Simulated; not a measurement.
Input and command of a calculation (plane waves; scalar-relativistic PAW potentials unless the input names others):

```yaml
crystal:
  lattice:
    - [1.4679893699, -3.9305628588, 0.0]
    - [1.4679893699, 3.9305628588, 0.0]
    - [0.0, 0.0, 2.9239225135]
  atoms:
    - { symbol: Cr, position: [0.8548995329, 0.1451004671, 0.75] }
    - { symbol: Cr, position: [0.1451004671, 0.8548995329, 0.25] }
    - { symbol: B, position: [0.5644580023, 0.4355419977, 0.75] }
    - { symbol: B, position: [0.4355419977, 0.5644580023, 0.25] }
basis:
  ecutwfc: 420
kpoints:
  mp_grid: { grid: [16, 16, 14] }
hamiltonian:
  xc: pbe
scf:
  occupations: { method: fixed }
  max_iter: 80
output:
  forces: true
  eigenvalues: true
  stress: true
```

```bash
dft run input.yaml --threads 1 --pin off --max-ram 2560MiB --backend cpu --events-out ev --progress --plain --runs-dir out
```

Abridged log:
```
Pseudopotentials: kind: paw
Pseudopotential: Cr, paw, valence charge 14, recommended cutoff 420 eV (normal)
Pseudopotential: B, paw, valence charge 3, recommended cutoff 420 eV (normal)
Functional definition: PBE
Crystal: 4 atoms, lattice volume = 33.742 Å³
Basis set: ecut = 420 eV, 633 PW (Γ), exchange–correlation on 60×60×40 points (8 copies of the dense FFT grid, shifted against one another)
Bands: 21, of which v1, the nominal top of the filled ones, is band 17 counted from 1 (16 counted from 0)
Symmetry: 8 space group operations
Space group: Cmcm (ITA 63), of the structure as read, at distance tolerance 3.2e-5 Å
k-points: 584 of 3584
Initial density: superposition of atomic densities (neutral atoms: chi_scale 0, normalization atom), corrected by the library's trained network
Initial wavefunctions: pseudopotential atomic-orbital guess
Functional: x = pbe(κ = 0.804, μ = 0.21951497), c = pbe(β = 0.06672455)
SCF iter   1: F=—  HF=-7069.010612 eV  |F-HF|=—  |Δ(HF+E_count)|=         —  Δρ=8.60e-3  dr2=1.47e-2  ethr=1.77e-3  ⟨swp⟩=4.0  Hψ=41566  notcnv=0  defer=841
SCF iter   2: F=—  HF=-7069.013285 eV  |F-HF|=—  |Δ(HF+E_count)|=   2.67e-3  Δρ=8.33e-3  dr2=2.36e-2  ethr=4.31e-5  ⟨swp⟩=3.0  Hψ=27942  notcnv=0  defer=1038
SCF iter   3: F=—  HF=-7069.009363 eV  |F-HF|=—  |Δ(HF+E_count)|=   3.92e-3  Δρ=3.53e-3  dr2=2.63e-3  ethr=4.31e-5  ⟨swp⟩=2.0  Hψ=18751  notcnv=0  defer=1064
SCF iter   4: F=—  HF=-7069.009131 eV  |F-HF|=—  |Δ(HF+E_count)|=   2.32e-4  Δρ=8.34e-4  dr2=1.62e-4  ethr=7.74e-6  ⟨swp⟩=2.0  Hψ=17426  notcnv=0  defer=1095
SCF iter   5: F=—  HF=-7069.009106 eV  |F-HF|=—  |Δ(HF+E_count)|=   2.47e-5  Δρ=1.22e-4  dr2=2.03e-6  ethr=4.77e-7  ⟨swp⟩=2.0  Hψ=17037  notcnv=0
SCF iter   6: F=—  HF=-7069.009167 eV  |F-HF|=—  |Δ(HF+E_count)|=   6.04e-5  Δρ=2.50e-5  dr2=7.97e-8  ethr=2.94e-10  ⟨swp⟩=4.0  Hψ=55403  notcnv=0
SCF iter   7: F=-7069.009167 eV  HF=-7069.009167 eV  |F-HF|=1.91e-9  |Δ(HF+E_count)|=  5.17e-10  Δρ=6.08e-6  dr2=4.51e-9  ethr=2.34e-10  ⟨swp⟩=2.0  Hψ=40516  notcnv=0
SCF 1 converged in 7 iterations: F = -7069.009167 eV  dr2 = 4.51e-9
SCF converged after 7 iterations
Free energy (F): -7069.009167 eV
Harris-Foulkes:  -7069.009167 eV  (|F-HF|=1.91e-9)
Internal energy: -7069.009167 eV  (E = F + TS)
E sigma→0 (E₀):  -7069.009167 eV
Fermi energy:    19.102051 eV
--- Forces (eV/Å), atoms counted from 1 ---
  atom   1  Cr     0.00000000     0.07717025     0.00000000
  atom   2  Cr     0.00000000    -0.07717025     0.00000000
  atom   3  B      0.00000000    -0.12043263     0.00000000
  atom   4  B      0.00000000     0.12043263     0.00000000
--- Stress (GPa, compression-positive) ---
       -0.797296       0.000000       0.000000
        0.000000       1.671017       0.000000
        0.000000       0.000000      -1.173405
  P = ⅓ Tr σ = -0.0999 GPa (-0.999 kbar)
```

Find the fault.

The fault is fixed occupations on a metal: they fill the same number of bands at every k-point, while the true filling differs from point to point (scf.occupations: {"method": "gaussian", "width": 0.1} → {"method": "fixed"}, the first being the value of the sound run). Setting it back cures it. The log, from which this was withheld above, says: «WARN: a fill by count may have filled part of one level: at k-index 167 the highest filled band, 18.716424 eV, and the lowest empty band, 18.716424 eV, stand 0.000e0 eV apart, within the solve's uncertainty, 3.162e-4 eV. If they are one level, whatever splits it, however little, can move the result. A smearing (`scf.occupations.method` with a `width`) well over the split that the run's distortions make …» The run converged all the same, with an energy at zero smearing 105 meV/atom above the reference's, pressure -0.10 GPa, largest force 0.120 eV/Å, no gap on the mesh, so convergence alone doesn't show that an input is right. A reference run on usual settings, whose relaxation ended at this geometry, converged, and the end of its own relaxation has pressure -3.02 GPa, largest force 0.002 eV/Å, no gap on the mesh (its cell was held, or driven to that pressure on purpose).

Time: 10 s on 1 thread of AMD EPYC 9R45 96-Core Processor (Zen 5), on a shared host, peak memory 0.64 GiB.